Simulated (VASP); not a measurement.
Here is a VASP 6.6.1 calculation.

Contents of INCAR:

```
ALGO = Fast
EDIFF = 1E-6
EDIFFG = -0.01
ENCUT = 600
GGA = PS
IBRION = 2
ISIF = 3
ISMEAR = -1
IVDW = 13
LASPH = True
LCHARG = False
LREAL = False
LWAVE = False
NELM = 100
NSW = 60
PREC = Accurate
SIGMA = 0.05
```

Contents of KPOINTS:

```
k-points
0
Gamma
  7 7 7
```

POSCAR

```
In2Au
1.0
    0.0000000000      3.2510000000      3.2510000000
    3.2510000000      0.0000000000      3.2510000000
    3.2510000000      3.2510000000      0.0000000000
Au In
1 2
Direct
    0.0000000000      0.0000000000      0.0000000000
    0.7500000000      0.7500000000      0.7500000000
    0.2500000000      0.2500000000      0.2500000000
```

Potentials or basis: VASP PAW PBE potentials, release 64 (Au, In_d).

Command:

```bash
$ cat potpaw_PBE.64/Au/POTCAR potpaw_PBE.64/In_d/POTCAR > POTCAR
$ mpirun -np 1 vasp_std > vasp.out
```

(1) Predict the dispersion energy per atom.

(2) What does it give for the band gap on the k mesh?

## Answers

(1) -0.259 eV.

(2) none (metal or under the smearing width).

The PBEsol+D4 cell relaxation behind this (3 atoms in its input) took 2.7 min of wall time on one MPI rank of AMD EPYC 7R43 (Zen 3). The host was shared with other jobs.
